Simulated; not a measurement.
Crystal: SnSb (Stistaite).

```
CELL_PARAMETERS angstrom
2.15341 1.24327 3.57375
-2.15341 1.24327 3.57375
0.00000 -2.48655 3.57375
ATOMIC_POSITIONS crystal
Sb 0.50000 0.50000 0.50000
Sn 0.00000 0.00000 0.00000
```

A run of the program on this cell left the log below. Logs are shortened: lines on timing, memory, paths and dates and some standing lists are left out, and cuts for length are marked.

```text
Warning: RAYON_NUM_THREADS=2 ignored (pool sized by the plan → 2); use --threads N
Engine: dft, x86_64-unknown-linux-gnu
Pseudopotentials: kind: paw
Pseudopotential: Sb, paw, valence charge 15, recommended cutoff 420 eV (normal), Sb.paw
Pseudopotential: Sn, paw, valence charge 14, recommended cutoff 420 eV (normal), Sn.paw
Functional definition: PBE
  parameter kappa = 0.804
  parameter beta = 0.06672455060314922
  exchange = pbe_x(kappa = kappa, mu = beta*pi^2/3)
  correlation = pbe_c(beta = beta)
Crystal: 2 atoms, lattice volume = 57.408 Å³
Basis set: ecut = 420 eV, 1115 PW (Γ), exchange–correlation on 60×60×60 points (8 copies of the dense FFT grid, shifted against one another)
Bands: 19, of which v1, the nominal top of the filled ones, is band 15 counted from 1 (14 counted from 0)
Symmetry: 12 space group operations
Space group: R-3m (ITA 166), of the structure as read, at distance tolerance 3.9e-5 Å
k-points: 65 of 512
Non-local potential: Sb, projectors of the file, l = 0: 2, l = 1: 2, l = 2: 2, l = 3: 2
Non-local potential: Sn, projectors of the file, l = 0: 2, l = 1: 2, l = 2: 2, l = 3: 2
PAW form: soft (Blöchl's): semilocal exchange-correlation on the pseudo side does not see the compensation charge
PAW one-centre angular grid: Sb, 590 points (default); XC on 64 Gauss nodes
PAW one-centre angular grid: Sn, 590 points (default); XC on 64 Gauss nodes
Initial density: superposition of atomic densities (neutral atoms: chi_scale 0, normalization atom), corrected by the library's trained network
Initial wavefunctions: pseudopotential atomic-orbital guess
Functional: x = pbe(κ = 0.804, μ = 0.2195149727645171), c = pbe(β = 0.06672455060314922)
SCF iter   1: F=—  HF=-12508.677861 eV  |F-HF|=—  |Δ(HF+E_count)|=         —  Δρ=1.24e-3  dr2=1.25e-3  ethr=1.77e-3  ⟨swp⟩=6.6  Hψ=6623  notcnv=0
preconditioner: auto → none  [insulator: Δε(μ)=0.105 eV  Ē_g=17.647 eV  σ=0.029 eV  W_gap=0.99  n_scr=14 (ndim 8)  ℏωp=21.4 eV  f_vac=0.000  D(μ)=0.01/eV (n_scr^D=0)  ε∞_Penn≈2.5]
SCF iter   2: F=—  HF=-12508.676441 eV  |F-HF|=—  |Δ(HF+E_count)|=   1.42e-3  Δρ=4.61e-4  dr2=1.40e-4  ethr=4.31e-6  ⟨swp⟩=2.0  Hψ=2789  notcnv=0  defer=4
SCF iter   3: F=—  HF=-12508.676421 eV  |F-HF|=—  |Δ(HF+E_count)|=   1.97e-5  Δρ=1.94e-4  dr2=1.37e-5  ethr=4.83e-7  ⟨swp⟩=2.0  Hψ=1819  notcnv=0  defer=4
SCF iter   4: F=—  HF=-12508.676434 eV  |F-HF|=—  |Δ(HF+E_count)|=   1.32e-5  Δρ=6.20e-5  dr2=1.12e-6  ethr=4.72e-8  ⟨swp⟩=2.0  Hψ=1494  notcnv=0  defer=4
iter 5 did not close the SCF: its close was put off for the readings that it lacked (scf_convergence_deferred on its scf_iter line)
SCF iter   5: F=-12508.676436 eV  HF=-12508.676436 eV  |F-HF|=3.49e-9  |Δ(HF+E_count)|=   1.22e-6  Δρ=4.59e-6  dr2=7.48e-9  ethr=3.85e-9  ⟨swp⟩=2.0  Hψ=1819  notcnv=0  defer=4
SCF iter   6: F=-12508.676436 eV  HF=-12508.676436 eV  |F-HF|=1.23e-9  |Δ(HF+E_count)|=   5.48e-9  Δρ=1.30e-6  dr2=1.09e-9  ethr=2.58e-11  ⟨swp⟩=3.8  Hψ=4627  notcnv=0
SCF 1 converged in 6 iterations: F = -12508.676436 eV  dr2 = 1.09e-9
  greatest PAW one-centre occupation: 0.996 electrons in one spin orbital (limit 2), on the Sb atom at site 0 (counted from 0), in its partial waves of l = 2
SCF converged after 6 iterations
Free energy (F): -12508.676436 eV
Harris-Foulkes:  -12508.676436 eV  (|F-HF|=1.23e-9)
Internal energy: -12508.676432 eV  (E = F + TS)
E sigma→0 (E₀):  -12508.676434 eV
Entropy (-TS):   -0.000004 eV (-0.002 meV/atom)
Fermi energy:    10.062595 eV
--- Per-component energies (eV) ---
  E_band       = -252.202861
  E_kinetic    = 393.676231
  E_local      = -2450.329608  (includes V_loc(G=0)·N_el)
  E_nonlocal   = 330.188344
  E_hartree    = 1258.462902
  E_xc         = -521.078448
  E_vxc        = -192.421241  (∫ρ·V_xc dr)
  E_paw        = -8711.968889  (= ΣΔE_a)
  E_vpaw       = -850.240457  (= ΣTr[D̂ρ^β])
  E_aug_tail   = -0.000002  (compensation charges beyond the density's cutoff)
  E_ewald      = -2807.626961
  E_smearing   = -0.000004  (= −TS)
  E_closure    = 0.000000  (closes the sum)
  Σ components = -12508.676436   (vs F -12508.676436, Δ=0.00e0)
--- Forces (eV/Å), atoms counted from 1 ---
  atom   1  Sb    -0.00000000     0.00000000     0.00000000
  atom   2  Sn     0.00000000     0.00000000    -0.00000000
  max |Σ_I F_I| component: 3.32e-29 eV/Å
--- Stress (GPa, compression-positive) ---
        2.082130      -0.000000      -0.000000
       -0.000000       2.082130      -0.000000
       -0.000000      -0.000000       1.029701
  P = ⅓ Tr σ = 1.7313 GPa (17.313 kbar)
--- Band table (eV; the first three rows and the last of 65) ---
  k-point 0: bands = ["-18.7128", "-18.7128", "-18.7030", "-18.7002", "-18.7002", "-11.2933", "-11.2933", "-11.2833", "-11.2833", "-11.2833", "-1.6266", "7.7383", "9.1965", "9.3926", "9.3926", "14.6879", "14.6879", "14.7495", "15.4134"]
  k-point 1: bands = ["-18.7125", "-18.7125", "-18.7025", "-18.7000", "-18.6996", "-11.2952", "-11.2949", "-11.2832", "-11.2823", "-11.2822", "-1.4492", "6.5492", "9.2474", "9.4108", "10.1637", "13.8859", "13.9038", "14.0787", "15.4259"]
  k-point 2: bands = ["-18.7118", "-18.7117", "-18.7012", "-18.6994", "-18.6982", "-11.3001", "-11.2994", "-11.2829", "-11.2792", "-11.2792", "-0.9251", "4.7487", "9.3708", "9.5066", "10.8287", "12.5944", "12.6119", "13.0449", "16.0383"]
  k-point 64: bands = ["-18.7102", "-18.7102", "-18.7012", "-18.6972", "-18.6972", "-11.3067", "-11.3067", "-11.2821", "-11.2753", "-11.2753", "0.5278", "2.0048", "10.0080", "10.0080", "11.1257", "11.1257", "11.5025", "11.8663", "19.4514"]
```

Problem. What input gives this log?

Solution. Single point with PBE, no spin polarisation. The files as run (others can give the same):

input.yaml
```yaml
crystal:
  lattice:
    - [2.1534146819, 1.2432745463, 3.5737473948]
    - [-2.1534146819, 1.2432745463, 3.5737473948]
    - [0.0, -2.4865490925, 3.5737473948]
  atoms:
    - { symbol: Sb, position: [0.5, 0.5, 0.5] }
    - { symbol: Sn, position: [0.0, 0.0, 0.0] }
hamiltonian:
  xc: pbe
  pseudopotentials: { kind: paw }
kpoints:
  mp_grid: { grid: [8, 8, 8] }
scf:
  occupations: { method: gaussian, width: 0.029 }
output:
  forces: true
  stress: true
  eigenvalues: true
```

Potentials or basis: built-in PAW.
The run is started by
```console
$ dft run input.yaml --threads 2 --pin off --max-ram 5632MiB --backend cpu --events-out ev --progress --plain --runs-dir out
```

The PBE single point behind this (2 atoms in its input) needed 3 s (wall time) on 2 threads of Intel Xeon at 2.7 GHz, with a peak memory of 0.4 GiB. The host was shared, and the program was a development build.
